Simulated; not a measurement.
**A vibration from a frozen displacement in ZnSe**

These are results of DFT r2SCAN, scalar-relativistic, plane waves, PAW, not measurements. Cutoff 500 eV, Γ-centred 6×6×6 k-points, Gaussian smearing of 0.05 eV. No spin polarisation. Energies are free energies at this smearing, counted from the undisturbed cell; pressure is positive in compression.

The starting cell (as given, not relaxed at this level; it stands at -0.1 GPa):

```yaml
crystal:
  lattice:
    - [5.66760, 0.00000, 0.00000]
    - [0.00000, -5.66760, 0.00000]
    - [0.00000, 0.00000, -5.66760]
  atoms:
    - { symbol: Zn, position: [0.00000, 0.50000, 0.50000] }
    - { symbol: Zn, position: [0.50000, 0.00000, 0.50000] }
    - { symbol: Zn, position: [0.50000, 0.50000, 0.00000] }
    - { symbol: Zn, position: [0.00000, 0.00000, 0.00000] }
    - { symbol: Se, position: [0.75000, 0.75000, 0.75000] }
    - { symbol: Se, position: [0.25000, 0.25000, 0.75000] }
    - { symbol: Se, position: [0.25000, 0.75000, 0.25000] }
    - { symbol: Se, position: [0.75000, 0.25000, 0.25000] }
```

Atom 1 (Zn) is moved by x along the Cartesian unit vector (-0.707, 0.707, 0.000); the cell and all other atoms stay fixed. The cell's volume is 182.05 Å³; the moved atoms weigh 65.380 u together and the others 512.024 u. Some rows repeat others by symmetry and weren't run.

| x (Å) | ΔE (meV/cell) | total force on the moved atoms along the move (eV/Å) | pressure (GPa) |
| --- | --- | --- | --- |
| -0.6000 | 1388.61 | 5.5447 | 2.9026 |
| -0.5400 | 1082.11 | 4.6874 | 2.2854 |
| -0.4800 | 824.35 | 3.9191 | 1.7524 |
| -0.4200 | 610.17 | 3.2337 | 1.2976 |
| -0.3600 | 434.79 | 2.6241 | 0.9158 |
| -0.3000 | 293.95 | 2.0812 | 0.6021 |
| -0.2400 | 183.91 | 1.5952 | 0.3520 |
| -0.1800 | 101.60 | 1.1554 | 0.1616 |
| -0.1200 | 44.57 | 0.7507 | 0.0281 |
| 0.0000 | 0.00 | 0.0000 | -0.0773 |
| 0.1200 | 44.57 | -0.7507 | 0.0281 |
| 0.1800 | 101.60 | -1.1554 | 0.1616 |
| 0.2400 | 183.91 | -1.5952 | 0.3520 |
| 0.3000 | 293.95 | -2.0812 | 0.6021 |
| 0.3600 | 434.79 | -2.6241 | 0.9158 |
| 0.4200 | 610.17 | -3.2337 | 1.2976 |
| 0.4800 | 824.35 | -3.9191 | 1.7524 |
| 0.5400 | 1082.11 | -4.6874 | 2.2854 |
| 0.6000 | 1388.61 | -5.5447 | 2.9026 |

What frequency belongs to this motion?

The force constant is k = −dF/dx = 6.256 eV/Å², from the parabola through x = -0.1200, 0 and 0.1200. In every cell the moved atoms swing against the rest, so the mass is μ = m₁m₂/(m₁ + m₂) = 57.977 u, and ν̃ = 521.5 cm⁻¹ × √(|k|/μ) = 171 cm⁻¹. The pattern needn't be a normal mode: ν̃² is then a weighted mean of the squared nonzero frequencies at the zone centre of this cell, taken without macroscopic field, so it lies between the lowest and the highest of them.

How far does the harmonic law reach?

At x = -0.600 Å, kx²/2 = 1126.00 meV against the computed 1388.61 meV (+23.3 %): the well stiffens in this direction at large amplitude.

The pressure changes with x². What does that say about the frequency under compression?

With E = k(V)x²/2, k ∝ V^(−2γ) and x scaling with the cell as V^(1/3), P − P0 = −∂E/∂V = (2γ − 2/3) ΔE/V. At x = 0.1800 Å, V(P − P0) = 182.05 × 0.23898 / 160.2 eV = 271.55 meV and ΔE = 101.60 meV, so γ = 1/3 + V(P − P0)/(2ΔE) = 1.67. This is the Grüneisen parameter of the motion under uniform scaling of the cell: shrinking the cell evenly by 1 % in volume raises the frequency by about 1.67 %.

Time and hardware: 10 of the runs behind this (r2SCAN single point; inputs of 8 atoms) took 25 s to 3 min of wall time each (median 2.3 min), on 1 to 2 threads of Intel Xeon 6975P-C (Granite Rapids) or Intel Xeon at 2.5 GHz (Skylake/Cascade Lake). Launch command of the longest: `dft run input.yaml --threads 2 --pin off --max-ram 5120MiB --backend cpu --events-out ev --progress --plain --runs-dir out`. The hosts were shared with other jobs. The program was a development build.
